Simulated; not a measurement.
# GaP with Se replacing P: field gradients at two levels of theory

Cell: a supercell of GaP (zinc blende type, F-43m) built from an entry of the Crystallography Open Database (COD), with the ions relaxed around the defect (PBE).

```cif
data_structure
_symmetry_space_group_name_H-M 'P 1'
_symmetry_Int_Tables_number 1
_cell_length_a 11.5623
_cell_length_b 11.5623
_cell_length_c 11.5623
_cell_angle_alpha 60.000
_cell_angle_beta 60.000
_cell_angle_gamma 60.000
_cell_volume 1092.98
loop_
_atom_site_label
_atom_site_type_symbol
_atom_site_fract_x
_atom_site_fract_y
_atom_site_fract_z
_atom_site_occupancy
Ga1 Ga 0.99477 0.99477 0.99477 1
Ga2 Ga 0.99477 0.99477 0.34903 1
Ga3 Ga 0.99955 0.99955 0.66711 1
Ga4 Ga 0.99477 0.34903 0.99477 1
Ga5 Ga 0.99907 0.33395 0.33395 1
Ga6 Ga 0.99907 0.33395 0.66637 1
Ga7 Ga 0.99955 0.66711 0.99955 1
Ga8 Ga 0.99907 0.66637 0.33395 1
Ga9 Ga 0.99955 0.66711 0.66711 1
Ga10 Ga 0.34903 0.99477 0.99477 1
Ga11 Ga 0.33395 0.99907 0.33395 1
Ga12 Ga 0.33395 0.99907 0.66637 1
Ga13 Ga 0.33395 0.33395 0.99907 1
Ga14 Ga 0.33333 0.33333 0.33333 1
Ga15 Ga 0.33395 0.33395 0.66637 1
Ga16 Ga 0.33395 0.66637 0.99907 1
Ga17 Ga 0.33395 0.66637 0.33395 1
Ga18 Ga 0.33322 0.66670 0.66670 1
Ga19 Ga 0.66711 0.99955 0.99955 1
Ga20 Ga 0.66637 0.99907 0.33395 1
Ga21 Ga 0.66711 0.99955 0.66711 1
Ga22 Ga 0.66637 0.33395 0.99907 1
Ga23 Ga 0.66637 0.33395 0.33395 1
Ga24 Ga 0.66670 0.33322 0.66670 1
Ga25 Ga 0.66711 0.66711 0.99955 1
Ga26 Ga 0.66670 0.66670 0.33322 1
Ga27 Ga 0.66670 0.66670 0.66670 1
Se28 Se 0.08333 0.08333 0.08333 1
P29 P 0.08412 0.08412 0.41733 1
P30 P 0.08412 0.08412 0.74776 1
P31 P 0.08412 0.41733 0.08412 1
P32 P 0.08338 0.41665 0.41665 1
P33 P 0.08412 0.41733 0.74776 1
P34 P 0.08412 0.74776 0.08412 1
P35 P 0.08412 0.74776 0.41733 1
P36 P 0.08328 0.75002 0.75002 1
P37 P 0.41733 0.08412 0.08412 1
P38 P 0.41665 0.08338 0.41665 1
P39 P 0.41733 0.08412 0.74776 1
P40 P 0.41665 0.41665 0.08338 1
P41 P 0.41665 0.41665 0.41665 1
P42 P 0.41695 0.41695 0.74972 1
P43 P 0.41733 0.74776 0.08412 1
P44 P 0.41695 0.74972 0.41695 1
P45 P 0.41695 0.74972 0.74972 1
P46 P 0.74776 0.08412 0.08412 1
P47 P 0.74776 0.08412 0.41733 1
P48 P 0.75002 0.08328 0.75002 1
P49 P 0.74776 0.41733 0.08412 1
P50 P 0.74972 0.41695 0.41695 1
P51 P 0.74972 0.41695 0.74972 1
P52 P 0.75002 0.75002 0.08328 1
P53 P 0.74972 0.74972 0.41695 1
P54 P 0.75002 0.75002 0.75002 1
```

Sites (sets of like atoms) are named by element and the number of their first atom in this list.

First run. Computed with an electronic-structure code: DFT, PBE, plane waves and PAW, scalar-relativistic, collinear spin, 420 eV cutoff, Γ-centred 2×2×2 k-points, Fermi–Dirac smearing 0.01 eV. Start moments as typed (μB): 1 on each Se, none on the rest.

```json
{"site": "Ga1", "atom": "1", "V_zz (10²¹ V/m²)": "8.32", "η": "0.00"}
{"site": "Ga3", "atom": "3", "V_zz (10²¹ V/m²)": "0.52", "η": "0.30"}
{"site": "Ga5", "atom": "5", "V_zz (10²¹ V/m²)": "-0.40", "η": "0.52"}
{"site": "Ga18", "atom": "18", "V_zz (10²¹ V/m²)": "-0.051", "η": "0.00"}
{"site": "Se", "atom": "28", "V_zz (10²¹ V/m²)": "0.00", "η": "–"}
{"site": "P29", "atom": "29", "V_zz (10²¹ V/m²)": "0.59", "η": "0.04"}
{"site": "P32", "atom": "32", "V_zz (10²¹ V/m²)": "-0.039", "η": "0.00"}
{"site": "P36", "atom": "36", "V_zz (10²¹ V/m²)": "-0.024", "η": "0.00"}
{"site": "P42", "atom": "42", "V_zz (10²¹ V/m²)": "0.085", "η": "0.97"}
```

Second run. The same atoms and settings, except that the functional is r2SCAN and the cutoff is 500 eV.

**Question.** Given the first result, estimate the second.

**Answer.** 

```csv
site,atom,V_zz,η,change of V_zz
Ga1,1,9.03,0.00,+0.71
Ga3,3,0.63,0.07,+0.11
Ga5,5,-0.51,0.60,-0.11
Ga18,18,-0.053,0.00,0.00
Se,28,0.00,–,0.00
P29,29,0.71,0.11,+0.12
P32,32,-0.080,0.00,-0.04
P36,36,-0.081,0.00,-0.06
P42,42,0.11,1.00,+0.02
```

The largest change of V_zz is on Ga1, from 8.32 to 9.03. In per cent, |V_zz| changes by +8 on Ga (all sites that start above 2). Where |V_zz| stays above 0.1, η moves most on Ga3, from 0.30 to 0.07. Other sites without a gradient aren't listed.

The defect repeats with the cell of 54 atoms, so it feels its images: sites between two images don't show the values beside a lone defect, and zeros or small values of η there can come from the images' arrangement. The relaxation keeps the site symmetry -43m of the start, so the impurity can't leave its site; a distortion that would localise the partly filled state isn't explored. The defect cell has no gap above 0.1 eV on its mesh, so the values can hang on the smearing and the k-mesh. The start moments die out, and the run ends without spin.
For the second run: The program didn't check the stability of this electronic state in full, so a lower one may lie near.

Timing: of two timed runs behind this (inputs of 54 atoms), the shorter took 3.5 min of wall time and the longer 3.6 min, on 4 threads of Arm Neoverse V2. Launch command: `dft run input.yaml --threads 4 --pin off --max-ram 10240MiB --backend cpu --events-out ev --progress --plain --runs-dir out`. The hosts were shared, and the program was a development build.
